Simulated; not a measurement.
Input for the program (plane-wave DFT), YCu:

```yaml
crystal:
  lattice:
    - [3.0936925734, 0.0, 0.0]
    - [0.0, 3.0936925734, 0.0]
    - [0.0, 0.0, 3.0936925734]
  atoms:
    - { symbol: "Y", position: [0.0, 0.0, 0.0] }
    - { symbol: Cu, position: [0.5, 0.5, 0.5] }
basis:
  ecutwfc: "47 Ry"
kpoints:
  mp_grid: { grid: [4, 4, 4] }
hamiltonian:
  xc: lda
scf:
  occupations: { method: gaussian, width: 0.1 }
  max_iter: 300
output:
  forces: true
  stress: true
  eigenvalues: true
```

Command:

```bash
dft run input.yaml --threads 1 --pin off --max-ram 1331MiB --backend cpu --events-out ev --progress --plain --runs-dir out
```

From the log (HF is the Harris–Foulkes energy, dr2 the density residual in eV):

```text
Pseudopotential: Y, paw, valence charge 11, recommended cutoff 420 eV (normal)
Pseudopotential: Cu, paw, valence charge 19, recommended cutoff 420 eV (normal)
Crystal: 2 atoms, lattice volume = 29.610 Å³
Basis set: ecut = 639.4675 eV, 1045 PW (Γ)
Bands: 19, of which v1, the nominal top of the filled ones, is band 15 counted from 1 (14 counted from 0)
Symmetry: 48 space group operations
Space group: Pm-3m (ITA 221), of the structure as read, at distance tolerance 3.1e-5 Å
k-points: 10 of 64
PAW frozen core: Y, regenerated for the run's functional, and the local potential with it (the file was generated under x = pbe(κ = 0.804, μ = 0.2195), c = pbe(β = 0.0667))
PAW frozen core: Cu, regenerated for the run's functional, and the local potential with it (the file was generated under x = pbe(κ = 0.804, μ = 0.2195), c = pbe(β = 0.0667))
Initial density: superposition of atomic densities, corrected by the library's trained network
SCF iter   1: HF=-10300.961486 eV  Δρ=1.94e-2  dr2=6.43e-2
SCF iter   2: HF=-10300.951356 eV  Δρ=2.96e-3  dr2=1.41e-3
SCF iter   3: HF=-10300.950661 eV  Δρ=1.95e-3  dr2=5.02e-4
SCF iter   4: HF=-10300.950624 eV  Δρ=5.79e-4  dr2=4.65e-5
SCF iter   5: HF=-10300.950613 eV  Δρ=8.13e-5  dr2=7.53e-7
SCF iter   6: F=-10300.950613 eV  HF=-10300.950613 eV  Δρ=6.09e-6  dr2=3.61e-9
SCF 1 converged in 6 iterations: F = -10300.950613 eV  dr2 = 3.61e-9
SCF converged after 6 iterations
Free energy (F): -10300.950613 eV
E sigma→0 (E₀):  -10300.945382 eV
Entropy (-TS):   -0.010462 eV (-5.231 meV/atom)
Fermi energy:    17.929336 eV
--- Forces (eV/Å), atoms counted from 1 ---
  atom   1  Y     -0.00000000     0.00000000     0.00000000
  atom   2  Cu    -0.00000000     0.00000000     0.00000000
--- Stress (GPa, compression-positive) ---
       35.795088      -0.000000       0.000000
       -0.000000      35.795088      -0.000000
        0.000000      -0.000000      35.795088
  P = ⅓ Tr σ = 35.7951 GPa (357.951 kbar)
```

These settings were drawn at random to show what each does; none of the numbers is a converged property of the crystal.

Wall times with 2 atoms in the input: PBE single point, 2 s; LDA single point, 2.1 s. They ran on one thread (processor not recorded). Each time covers all that its run computed. The program was a development build.
